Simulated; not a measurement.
Runs of the program on Mo2C. The structure is trigonal, space group P-3m1 (No. 164). Conventional cell: a = 3.056 Å, b = 3.056 Å, c = 4.639 Å, α = 90.00°, β = 90.00°, γ = 120.00°. Around Mo (site symmetry 3m) lie 3 C at 2.11 Å. C (site symmetry -3m) has 6 Mo at 2.11 Å as nearest neighbours. The cell comes from a database or a generator and needn't be the stable form of this composition.

```csv
potentials or basis,cutoff (eV),basis error allowed,pressure (GPa),largest force (eV/Å)
"all-electron LAPW, inner shells corrected to Dirac's equation",303,0.002 eV/atom,-5.8,0.12
"all-electron LAPW, non-relativistic",304,0.002 eV/atom,-1.6,(a)
all-electron PAW datasets made for the crystal,360,-,-5.8,0.12
"all-electron LAPW, scalar-relativistic",303,0.002 eV/atom,-5.8,0.12
```

Alike in all rows: task band structure; level PBEsol; no spin polarisation; cell as given; k mesh 10 × 10 × 6; smearing fermi-dirac 0.05 eV.

**Question.** Fill in the values left out.

**Answer.** (a) 0.11.

Caveats: relativity is left out, which matters for the heavier elements (some runs).

The runs don't all hold the same shells in valence.

Cost: 4 timed runs behind this (PBEsol band structure; inputs of 3 atoms) took 31 to 58 s of wall time each, on 2 threads of AMD EPYC 7571. Launch command: `dft run input.yaml --threads 2 --pin off --max-ram 8192MiB --backend cpu --events-out ev --progress --plain --runs-dir out`. The hosts were shared, so the times are rough. The program was a development build.
